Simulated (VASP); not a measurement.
# HgS (P3_221) in VASP: single point with PBEsol

Aim: the single point of HgS with PBEsol.

Program: VASP 6.6.1. These are calculated values, not measurements. Logs are shortened: lines on timing, memory, paths and dates and some standing lists are left out, and cuts for length are marked.

### 1 The cell of the first run

Symmetry: P3_221, No. 154, trigonal system. The conventional cell has a = 4.145 Å, b = 4.145 Å, c = 9.496 Å, α = 90.00°, β = 90.00°, γ = 120.00°. Hg (site symmetry 2) has 4 S at 2.37 to 3.09 Å within 3.1 Å. Within 3.1 Å of S (site symmetry 2) lie 4 Hg at 2.37 to 3.09 Å.

### 2 Single point, PBEsol

Contents of INCAR:

```
ALGO     = Normal         # electronic algorithm
EDIFF    = 1E-6           # SCF threshold, eV
ENCUT    = 500            # plane-wave cutoff, eV
GGA      = PS             # functional
GGA_COMPAT= F            
ISIF     = 2              # what is computed and relaxed
ISMEAR   = 0              # smearing method
LASPH    = T              # aspherical terms in the spheres
LCHARG   = F              # write CHGCAR
LREAL    = F              # projectors in reciprocal space
LWAVE    = F              # write WAVECAR
NBANDS   = 36             # bands
NELM     = 120            # most SCF steps
PREC     = Accurate       # precision mode
SIGMA    = 0.1            # smearing width, eV
```

Contents of KPOINTS:

```
k-points
0
Gamma
  6 6 2
```

Contents of POSCAR:

```
HgS
1.0
    4.1450000000      0.0000000000      0.0000000000
   -2.0725000000      3.5896752987      0.0000000000
    0.0000000000      0.0000000000      9.4960000000
Hg S
3 3
Direct
    0.7198000000      0.0000000000      0.6666666667
    0.0000000000      0.7198000000      0.3333333333
    0.2802000000      0.2802000000      0.0000000000
    0.4889000000      0.0000000000      0.1666666667
    0.0000000000      0.4889000000      0.8333333333
    0.5111000000      0.5111000000      0.5000000000
```

Potentials or basis: VASP PAW PBE potentials, release 64 (Hg, S).

On the command line:

```console
$ cat potpaw_PBE.64/Hg/POTCAR potpaw_PBE.64/S/POTCAR > POTCAR
$ mpirun -np 1 vasp_std > vasp.out
```

OUTCAR:

```text
EDIFF = 1E-6
   ENCUT = 500
   GGA = PS
   ISIF = 2
   ISMEAR = 0
   LASPH = T
   LREAL = F
   NELM = 120
   PREC = Accurate

 ion  position               nearest neighbor table
   1  0.720  0.000  0.667-   5 2.37   6 2.37   5 3.09   6 3.09   5 3.29   6 3.29   3 3.75   2 3.75

   2  0.000  0.720  0.333-   4 2.37   6 2.37   4 3.09   6 3.09   4 3.29   6 3.29   3 3.75   1 3.75

   3  0.280  0.280  0.000-   5 2.37   4 2.37   5 3.09   4 3.09   4 3.29   5 3.29   1 3.75   2 3.75

   4  0.489  0.000  0.167-   2 2.37   3 2.37   2 3.09   3 3.09   2 3.29   3 3.29
   5  0.000  0.489  0.833-   1 2.37   3 2.37   1 3.09   3 3.09   1 3.29   3 3.29
   6  0.511  0.511  0.500-   2 2.37   1 2.37   2 3.09   1 3.09   1 3.29   2 3.29

  LATTYP: Found a hexagonal cell.
 ALAT       =     4.1450000000
 C/A-ratio  =     2.2909529554

  Lattice vectors:

 A1 = (   4.1450000000,   0.0000000000,   0.0000000000)
 A2 = (  -2.0725000000,   3.5896752987,   0.0000000000)
 A3 = (   0.0000000000,   0.0000000000,   9.4960000000)

Analysis of symmetry for initial positions (statically):
=====================================================================
 Subroutine PRICEL returns:
 Original cell was already a primitive cell.

 Routine SETGRP: Setting up the symmetry group for a
 hexagonal supercell.

 Subroutine GETGRP returns: Found  6 space group operations
 (whereof  2 operations were pure point group operations)
 out of a pool of 24 trial point group operations.

The static configuration has the point symmetry C_2 .
 The point group associated with its full space group is D_3 .

Analysis of symmetry for dynamics (positions and initial velocities):
=====================================================================
 Subroutine PRICEL returns:
 Original cell was already a primitive cell.

 Routine SETGRP: Setting up the symmetry group for a
 hexagonal supercell.

 Subroutine GETGRP returns: Found  6 space group operations
 (whereof  2 operations were pure point group operations)
 out of a pool of 24 trial point group operations.

The dynamic configuration has the point symmetry C_2 .
 The point group associated with its full space group is D_3 .

 Subroutine INISYM returns: Found  6 space group operations
 (whereof  2 operations are pure point group operations),
 and found     1 'primitive' translations

[... 90 lines left out ...]
   NELM   =    120;   NELMIN=  2; NELMDL= -5     # of ELM steps
   EDIFF  = 0.1E-05   stopping-criterion for ELM
   LREAL  =      F    real-space projection
   EDIFFG = 0.1E-04   stopping-criterion for IOM
   NSW    =      0    number of steps for IOM
   IBRION =     -1    ionic relax: 0-MD 1-quasi-New 2-CG
   NFREE  =      0    steps in history (QN), initial steepest desc. (CG)
   ISIF   =      2    stress and relaxation
   ISYM   =      2    0-nonsym 1-usesym 2-fastsym
   POTIM  = 0.5000    time-step for ionic-motion
   TEBEG  =    0.0;   TEEND  =   0.0 temperature during run
   PSTRESS=    0.0 pullay stress
   NELECT =      54.0000    total number of electrons
   NUPDOWN=      -1.0000    fix difference up-down
   EMIN   =  10.00;   EMAX   =-10.00  energy-range for DOS
   EFERMI =   0.00;   METHOD = LEGACY
   ISMEAR =     0;   SIGMA  =   0.10  broadening in eV -4-tet -1-fermi 0-gaus
   EFERMI_NEDOS =   21; number of points for ismear=-14 and -15
   IALGO  =     38    algorithm
   IMIX   =      4    mixing-type and parameters
     AMIX     =   0.40;   BMIX     =  1.00
     AMIX_MAG =   1.60;   BMIX_MAG =  1.00
  volume/ion in A,a.u.               =      23.55       158.92
  Fermi-wavevector in a.u.,A,eV,Ry     =   1.188044  2.245078 19.203931  1.411449
  Thomas-Fermi vector in A             =   2.324182
   LORBIT       =      0    0 simple, 1 ext, 2 COOP (PROOUT), +10 PAW based schemes
   GGA     = PS    functional components
   LHFCALC =     F    Hartree Fock is set to
   AEXX    =    0.0000 exact exchange contribution
   IVDW    =     0    specifies the selected vdW correction
   LEPSILON=     F    determine dielectric tensor
   LRPA    =     F    only Hartree local field effects (RPA)
 non-spin polarized calculation
 Gauss-broadening in eV      SIGMA  =   0.10
  energy-cutoff  :      500.00
  volume of cell :      141.29
 maximum number of plane-waves:      3614
   NGX = 15   NGY = 15   NGZ = 35

 number of electron      54.0000005 magnetization

 Free energy of the ion-electron system (eV)
  ---------------------------------------------------
  ext. energy  EPLUGINS =         0.00000000
  ---------------------------------------------------
  free energy    TOTEN  =       -15.74758136 eV

  energy without entropy =      -15.74758136  energy(sigma->0) =      -15.74758136

 E-fermi :   2.6300     XC(G=0):  -9.9834

 val. band max:        2.1973468557   @ k =   0.0000   0.0000   0.0000
 cond. band min:       3.5966707211   @ k =   0.0000   0.0000   0.0000
 fundamental gap:      1.3993238654
 Fermi energy:         2.6300340431

 k-point     1 :       0.0000    0.0000    0.0000
  band No.  band energies     occupation
      1     -11.1405      2.00000
      2     -10.1572      2.00000
      3     -10.1572      2.00000
      4      -5.1052      2.00000
      5      -5.1052      2.00000
      6      -4.6343      2.00000
[... 535 lines left out ...]
     35       9.2207      0.00000
     36       9.2207      0.00000

------------------------ aborting loop because EDIFF is reached ----------------------------------------

  FORCE on cell =-STRESS in cart. coord.  units (eV):
  Direction    XX          YY          ZZ          XY          YZ          ZX
  --------------------------------------------------------------------------------------
  -------------------------------------------------------------------------------------
  Total        0.8158255      0.8158255      0.9220826      0.0000000      0.0000000      0.0000000
  in kB        9.2509733      9.2509733     10.4558664      0.0000000      0.0000000      0.0000000
  external PRESSURE =       9.6526043 kB  Pullay stress =       0.0000000 kB

 VOLUME and BASIS-vectors are now :
 -----------------------------------------------------------------------------
  energy-cutoff  :      500.00
  volume of cell :      141.29
      direct lattice vectors                 reciprocal lattice vectors
     4.145000000  0.000000000  0.000000000     0.241254524  0.139288364  0.000000000
    -2.072500000  3.589675299  0.000000000     0.000000000  0.278576728  0.000000000
     0.000000000  0.000000000  9.496000000     0.000000000  0.000000000  0.105307498

 POSITION                                       TOTAL-FORCE (eV/Angst)
 -----------------------------------------------------------------------------------
      2.98357      0.00000      6.33067         0.004877     -0.000000     -0.000000
     -1.49179      2.58385      3.16533        -0.002439      0.004224      0.000000
      0.58071      1.00583      0.00000        -0.002439     -0.004224      0.000000
      2.02649      0.00000      1.58267         0.257498     -0.000000      0.000000
     -1.01325      1.75499      7.91333        -0.128749      0.223000     -0.000000
      1.05925      1.83468      4.74800        -0.128749     -0.223000      0.000000
 -----------------------------------------------------------------------------------
    total drift:                               -0.000004     -0.000006     -0.000000

  FREE ENERGIE OF THE ION-ELECTRON SYSTEM (eV)
  ---------------------------------------------------
  free  energy   TOTEN  =       -15.7475813553 eV

  energy  without entropy=      -15.7475813553  energy(sigma->0) =      -15.74758136
```

Wall time 1.7 min (1 thread of Intel Xeon Platinum 8259CL at 2.50GHz (Skylake/Cascade Lake), shared host); peak memory 0.26 GiB.

Results:

* Free energy: -15.7476 eV
* Pressure: 1.0 GPa
* Largest force: 0.257 eV/Å
* Band gap on the k mesh: 1.40 eV

Forces in eV/Å, atoms in the order of the input:
```
Hg   0.005  0.000  0.000
Hg  -0.002  0.004  0.000
Hg  -0.002 -0.004  0.000
S    0.257  0.000  0.000
S   -0.129  0.223  0.000
S   -0.129 -0.223  0.000
```

Stress tensor (GPa, compression positive):
```
0.93 0.00 0.00
0.00 0.93 0.00
0.00 0.00 1.05
```

Caveat: the PAW data sets were made with another functional, which shifts forces and pressure a little; spin-orbit coupling is left out, which moves the levels of the heavy elements. PBEsol gaps usually lie below the measured ones, often by a third to a half.
